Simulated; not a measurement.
**V3Si (Pm-3n): relaxation of cell and ions in Python**

The task is a relaxation of cell and ions, for V3Si (Pm-3n).

All numbers are computed with the Python package of the program. Level of theory: DFT PBE, plane waves, PAW.

### Step 1. The system

Symmetry: Pm-3n, No. 223, cubic system. Conventional cell: a = 4.732 Å, b = 4.732 Å, c = 4.732 Å, α = 90.00°, β = 90.00°, γ = 90.00°. Around V (site symmetry -4m2) lie 2 V at 2.37 Å and 4 Si at 2.65 Å. Si (site symmetry m-3) is surrounded by 12 V at 2.65 Å.

The script holds or builds the structure itself.

### Step 2. The script

vcrelax.py

```python
import warnings

import dft as az
import matplotlib.pyplot as plt
import numpy as np

TOLERANCE = 1e-10
XC = "pbe"
CUTOFF = 470
KSPACING = 0.22
SMEARING = "fermi_dirac"
SMEARING_WIDTH = 0.05
FMAX = 0.005

def edges_and_angles(cell):
    cell = np.asarray(cell)
    a, b, c = np.linalg.norm(cell, axis=1)
    cosines = cell[1] @ cell[2] / (b * c), cell[0] @ cell[2] / (a * c), cell[0] @ cell[1] / (a * b)
    return (a, b, c, *np.degrees(np.arccos(cosines)))

warnings.simplefilter("ignore", az.DeckWarning)

lattice = az.Lattice.of(
    (4.732, 0.0, 0.0),
    (0.0, 4.732, 0.0),
    (0.0, 0.0, 4.732),
)
sites = [
    ("V", (0.25, 0.0, 0.5), 2.0),
    ("V", (0.5, 0.75, 0.0), -2.0),
    ("V", (0.75, 0.0, 0.5), 2.0),
    ("V", (0.5, 0.25, 0.0), -2.0),
    ("V", (0.0, 0.5, 0.75), 2.0),
    ("V", (0.0, 0.5, 0.25), -2.0),
    ("Si", (0.0, 0.0, 0.0), 0.0),
    ("Si", (0.5, 0.5, 0.5), 0.0),
]
v3si = az.Crystal(lattice=lattice)
for symbol, position, moment in sites:
    v3si = v3si.atom(symbol, position, moment=moment or None)

job = (
    v3si.calculation()
    .scf(tolerance=TOLERANCE)
    .functional(XC)
    .spin(az.SpinTreatment.COLLINEAR)
    .basis(CUTOFF)
    .kpoints(spacing=KSPACING)
    .occupations(SMEARING, width=SMEARING_WIDTH)
    .relax(force_tolerance=FMAX, max_steps=40, cell=True)
)
steps = []


def collect(event):
    if event["event"] == "relax_step":
        steps.append(event["data"])


result = job.session().plan().execute(on_event=collect)
data = result.report
print("step   energy (eV)     max comp. (eV/A)   P (GPa)  SCF")
for s in steps:
    print(f"{s['step']:4d} {s['lagrangian_ev']:15.5f} {s['allowed_force_max_ev_ang']:12.4f} {s['pressure_gpa']:10.3f} {s['n_scf']:5d}")

first, last = steps[0], steps[-1]
symbols = [site.symbol for site in result.lattice.sites]
print(f"energy gained {first['lagrangian_ev'] - last['lagrangian_ev']:.4f} eV in {len(steps) - 1} steps")
for label, vectors in (("before", first["cell_ang"]), ("after", result.lattice.cell_ang)):
    print(label, "a b c (A) {:.4f} {:.4f} {:.4f}  angles {:.2f} {:.2f} {:.2f}".format(*edges_and_angles(vectors)), f" V = {abs(np.linalg.det(vectors)):.3f} A^3")
print("final stress xx yy zz (GPa, compression positive):", np.round(np.diag(data["stress_gpa"]), 3) + 0.0)

print("atom   start x y z (A)              end x y z (A)")
for symbol, a, b in zip(symbols, first["positions_ang"], last["positions_ang"]):
    print(f"{symbol:3s}", " ".join(f"{v:8.4f}" for v in a), "  ", " ".join(f"{v:8.4f}" for v in b))

fig, (top, bottom) = plt.subplots(2, 1, sharex=True, figsize=(4.5, 4))
top.plot([s["lagrangian_ev"] - last["lagrangian_ev"] for s in steps], "o-")
top.set_ylabel("E - E(final) (eV)")
bottom.semilogy([max(s["allowed_force_max_ev_ang"], 1e-6) for s in steps], "s-")
bottom.set(xlabel="step", ylabel="largest force (eV/A)")
fig.tight_layout()
fig.savefig("relax.png", dpi=100)

print("relaxed fractional positions")
for site in result.lattice.sites:
    print(f"  {site.symbol:2s}", " ".join(f"{v % 1:8.5f}" for v in np.round(site.position_frac, 5)))

change = np.array(last["positions_ang"]) @ np.linalg.inv(last["cell_ang"]) - np.array(first["positions_ang"]) @ np.linalg.inv(first["cell_ang"])
moved = np.linalg.norm(change @ np.array(last["cell_ang"]), axis=1)
print("displacement within the cell, strain taken out (A):", " ".join(f"{s}:{d:.3f}" for s, d in zip(symbols, moved)))

energy = data["free_energy_ev"]
print("F of the V3Si cell: {:.6f} eV = {:.6f} Ry = {:.6f} Ha".format(energy, energy / 13.605693, energy / 27.211386))
print("Fermi level {:.4f} eV, {} k-points, {} symmetry operations".format(data["fermi_energy_ev"], data["n_kpoints"], data["n_symmetry_ops"]))

print(f"net moment {data['magnetization_mub']:.3f} muB, absolute {data['absolute_magnetization_mub']:.3f} muB")
for index, (site, m) in enumerate(zip(result.lattice.sites, data["site_moments_mub"])):
    print(f"  {index:2d} {site.symbol:2s} {m:7.3f}")
```

### Step 3. The run

Started as:

```console
> python vcrelax.py
```

The program printed:

```text
RunWarning: the starting moments were not kept: the SCF closed with an absolute magnetisation of 1.3e-5 μB, where they sum to 12 μB in size (6 sites). That is at most 0.1 of that sum. Measured as dr2_m measures the in/out step, that magnetisation stands [...]
step   energy (eV)     max comp. (eV/A)   P (GPa)  SCF
   1    -18749.84639       0.0000     -3.609    17
   2    -18749.87068       0.0000      0.194    12
   3    -18749.87070       0.0000     -0.006     9
   4    -18749.86980       0.0000     -0.006     8
energy gained 0.0234 eV in 3 steps
before a b c (A) 4.7320 4.7320 4.7320  angles 90.00 90.00 90.00  V = 105.958 A^3
after a b c (A) 4.7014 4.7014 4.7014  angles 90.00 90.00 90.00  V = 103.915 A^3
final stress xx yy zz (GPa, compression positive): [-0.006 -0.006 -0.006]
atom   start x y z (A)              end x y z (A)
V     1.1830   0.0000   2.3660      1.1753   0.0000   2.3507
V     2.3660   3.5490   0.0000      2.3507   3.5260   0.0000
V     3.5490   0.0000   2.3660      3.5260   0.0000   2.3507
V     2.3660   1.1830   0.0000      2.3507   1.1753   0.0000
V     0.0000   2.3660   3.5490      0.0000   2.3507   3.5260
V     0.0000   2.3660   1.1830      0.0000   2.3507   1.1753
Si    0.0000   0.0000   0.0000      0.0000   0.0000   0.0000
Si    2.3660   2.3660   2.3660      2.3507   2.3507   2.3507
relaxed fractional positions
  V   0.25000  0.00000  0.50000
  V   0.50000  0.75000  0.00000
  V   0.75000  0.00000  0.50000
  V   0.50000  0.25000  0.00000
  V   0.00000  0.50000  0.75000
  V   0.00000  0.50000  0.25000
  Si  0.00000  0.00000  0.00000
  Si  0.50000  0.50000  0.50000
displacement within the cell, strain taken out (A): V:0.000 V:0.000 V:0.000 V:0.000 V:0.000 V:0.000 Si:0.000 Si:0.000
F of the V3Si cell: -18749.869805 eV = -1378.090025 Ry = -689.045012 Ha
Fermi level 15.7902 eV, 64 k-points, 4 symmetry operations
net moment -0.000 muB, absolute 0.000 muB
   0 V   -0.000
   1 V   -0.000
   2 V   -0.000
   3 V   -0.000
   4 V   -0.000
   5 V    0.000
   6 Si   0.000
   7 Si   0.000
```

(Warnings from the package without file and line, shortened, repeats left out.)

Wall time 8 min (1 thread of Arm Neoverse V2, shared host); peak memory 1 GiB.

### Step 4. Size and end state of the run

From the engine's report, whether the script printed it or not:

```csv
item,value
SCF cycles in all,46
k-points solved,64
plane waves,2469
bands,59
valence electrons,86
free energy (eV),-18749.86980
Fermi level (eV),15.790
pressure (GPa; positive when compressed),-0.01
```

### Step 5. Path of the relaxation

Step by step:

| step | energy from step 1 (eV/cell) | largest force component (eV/Å) | pressure (GPa) | volume (Å³) |
| --- | --- | --- | --- | --- |
| 1 | 0.0000 | 0.0000 | -3.61 | 105.96 |
| 2 | -0.0243 | 0.0000 | 0.19 | 103.81 |
| 3 | -0.0243 | 0.0000 | -0.01 | 103.92 |
| 4 | -0.0234 | 0.0000 | -0.01 | 103.92 |

Step 1 is the start. Step 4 repeats the geometry before it on a plane-wave basis chosen anew for that cell, so its energy need not be comparable with the rows above.

|  | before | after | change |
| --- | --- | --- | --- |
| a (Å) | 4.732 | 4.701 | -0.6 % |
| b (Å) | 4.732 | 4.701 | -0.6 % |
| c (Å) | 4.732 | 4.701 | -0.6 % |
| volume (Å³/atom) | 13.24 | 12.99 | -1.9 % |
| shortest distance (Å) | 2.366 | 2.351 | -0.6 % |
| space group (0.01 Å) | Pm-3n | Pm-3n | same |

### Step 6. Outcome

| quantity | value |
| --- | --- |
| free energy | -18749.8698 eV (-2343.7337 eV/atom) |
| moment, net / absolute | 0.00 / 0.00 μB per cell |
| moves of the relaxation | 2 |
| energy gained (ahead of the last change of basis) | 3.0 meV/atom |
| last largest force component | 0.0000 eV/Å |
| relaxed conventional cell | a = 4.701 Å, b = 4.701 Å, c = 4.701 Å, α = 90.00°, β = 90.00°, γ = 90.00° |
| space group at the end | Pm-3n |

In words: Over 2 moves the cell shrank by 1.9 % in volume, and the space group stayed Pm-3n. The starting moments died away: the state reached is non-magnetic. Caveats:
- The SCF didn't keep the moments it started from (some shrank, vanished or turned); what is printed is the state reached.
- Forces vanish by symmetry, so the ions can't move, and the end may be a saddle.
- Only differences from the Fermi energy are physical; the zero of the scale is a convention.
- Energies along a relaxation are free energies. Rows at an unchanged volume are solved on a plane-wave basis chosen afresh for that cell, so the energy jumps there and such rows are no steps of the walk.
- The script silences the warnings on its input, which a real study should read. The starting moments were not kept in at least one run, so it stands on a weaker or other magnetic state than the one typed.
